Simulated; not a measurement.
The system is Zr.

```xyz
1
Lattice="-1.8100 1.8100 1.8100 1.8100 -1.8100 1.8100 1.8100 1.8100 -1.8100" Properties=species:S:1:pos:R:3 pbc="T T T"
Zr    0.0000    0.0000    0.0000
```

This isn't the form of Zr at room conditions, which is hcp.

Base run:

- Program: an electronic-structure code
- Functional: BLYP
- Potentials or basis: built-in PAW
- Cutoff: 420 eV (not typed: the program's choice for these potentials)
- k mesh: 10 × 10 × 10
- Occupations: fermi-dirac, width 0.05 eV
- Spin: no spin polarisation

Its results: band gap on the k mesh none (metal or under the smearing width); pressure -0.6 GPa.

Task: The run is repeated on the same cell with these changes: functional from BLYP to PBE; k mesh from 10 × 10 × 10 to 18 × 18 × 18. What comes out?

Result: Band gap on the k mesh none (metal or under the smearing width); pressure -3.2 GPa.

Several settings changed at once, so the effect can't be laid on one alone.

Caveats: the PAW data sets come from PBE, with cores solved anew for the run's functional, which leaves a small shift of forces and pressure (some runs).

Wall-clock times: BLYP band structure, 1 s; PBE single point, 1.4 s. They ran on 2 threads of Arm Neoverse V1. Each time covers all that its run computed. The hosts were shared, so the times are rough. The program was a development build.
